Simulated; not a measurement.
Least gaps of 7 solids at two levels of theory, each on its r2SCAN cell, computed with an electronic-structure code; one solid is withheld. Hybrids mostly run on coarser meshes. The set is drawn from solids with one anion, without Pb, Bi, Tl or Hg, whose band edges agree at both levels. The values are computed, spin-unpolarised, and not measurements.

```tsv
solid	HSE06 (eV)	PBE0 (eV)	edges, HSE06
ZnCu2SnS4 (I-4)	1.31	1.97	Γ
CdS (P6_3mc)	2.19	2.83	Γ
InS (Pnnm)	2.19	2.80	Γ–X (0.69) → Y–Γ (0.45)
ZnS (zincblende)	3.38	4.04	Γ
ZnS (wurtzite)	3.44	4.11	Γ
MgS (rocksalt)	3.80	4.53	Γ → X
```

**Question.** Fit a straight line y = a x + b, with x the HSE06 gap and y the PBE0 gap.

**Answer.** n = 6, Σx = 16.310, Σy = 20.280, Σx² = 49.006, Σxy = 59.918. Then a = (nΣxy − ΣxΣy)/(nΣx² − (Σx)²) = 1.026 and b = (Σy − aΣx)/n = +0.592 eV. The standard error of a is 0.016, and the residuals are ZnCu2SnS4 +0.03, CdS -0.01, InS -0.04, ZnS -0.02, ZnS -0.01, MgS +0.04 eV.

**Question.** CdS (zincblende) has an HSE06 gap of 2.11 eV. Predict its PBE0 gap.

**Answer.** 1.026 × 2.11 + (0.592) = 2.76 eV; the run gives 2.75 eV. The miss, -0.01 eV, is within the scatter of the fitted rows (largest residual 0.04 eV).

**Question.** Is the correction a rigid shift, or does it grow with the gap?

**Answer.** The slope, 1.026 ± 0.016, can't be told from one, so these rows are served by a rigid shift of +0.66 eV. The row-by-row corrections run from +0.61 to +0.73 eV.

No spin-orbit coupling is included; it can move band edges with weight on the heavy atoms by tenths of an eV.

Where an edge lies off the special points, it is a point of the mesh or the k point where a search put PBE's edge or least direct gap, reused for the other functionals, whose own edges may lie a little apart.

The meshes of the hybrids are coarse, so their gaps aren't converged to the digits shown.

Timing: 38 timed runs behind this (inputs of 2 to 8 atoms) took 1.1 s to 2.2 min of wall time each (median 30 s), on 2 to 4 threads of various AMD EPYC, Arm Neoverse and Intel Xeon processors, plus one NVIDIA H100 GPU for 4 of the runs. Of these: PBE relaxation (7 runs), 2.3 to 55 s each on 2 to 4 threads; PBE0 single point (7 runs), 20 s to 2.2 min each on 2 to 4 threads, plus one NVIDIA H100 GPU for 2 of the runs. Each time covers all that its run computed. The hosts were shared, and the program was a development build.
